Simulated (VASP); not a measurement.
Write the native input for VASP 6.6.1 that does the following.

* Task: relaxation of cell and atoms
* Functional: PBEsol
* Potentials or basis: VASP PAW PBE potentials, release 64 (Sc_sv, As)
* Cutoff: 520 eV
* k mesh: 8 × 8 × 8
* Occupations: gaussian, width 0.1 eV
* Spin: no spin polarisation
* Further INCAR settings: ALGO = Normal; EDIFF = 1e-07; IBRION = 2; EDIFFG = -0.002; NSW = 80; ISIF = 3

The structure of ScAs lies in POSCAR:

```
ScAs                                    
1.0
   -0.0000000000      2.7091309462      2.7091309462
    2.7091309462      0.0000000000      2.7091309462
    2.7091309462      2.7091309462     -0.0000000000
  Sc              As            
     1     1
Direct
     0.0000000000000000    0.0000000000000000    0.0000000000000000
     0.5000000000000000    0.5000000000000000    0.5000000000000000
```

The input as run:

INCAR

```
PREC = Accurate
ENCUT = 520
EDIFF = 1E-7
ISMEAR = 0
SIGMA = 0.1
LREAL = F
LASPH = T
NELM = 100
ALGO = Normal
ISIF = 3
LWAVE = F
LCHARG = F
GGA = PS
IBRION = 2
NSW = 80
EDIFFG = -0.002
```

KPOINTS

```
Automatic mesh
0
Gamma
  8 8 8
```

Potentials or basis: VASP PAW PBE potentials, release 64 (Sc_sv, As).

Command:

```sh
$ cat potpaw_PBE.64/Sc_sv/POTCAR potpaw_PBE.64/As/POTCAR > POTCAR
$ mpirun -np 1 vasp_std > vasp.out
```

Results of the run:

```
Pressure after relaxing : 0.0 GPa
Band gap on the k mesh  : none (metal or under the smearing width)
```

Caveat: the relaxation stopped at its first step, so nothing moved; the PAW data sets were made with another functional, which shifts forces and pressure a little.

Run time: 43 s on 1 thread of AMD EPYC 7R43 64-Core Processor (Zen 3), on a shared host, peak memory 0.12 GiB.
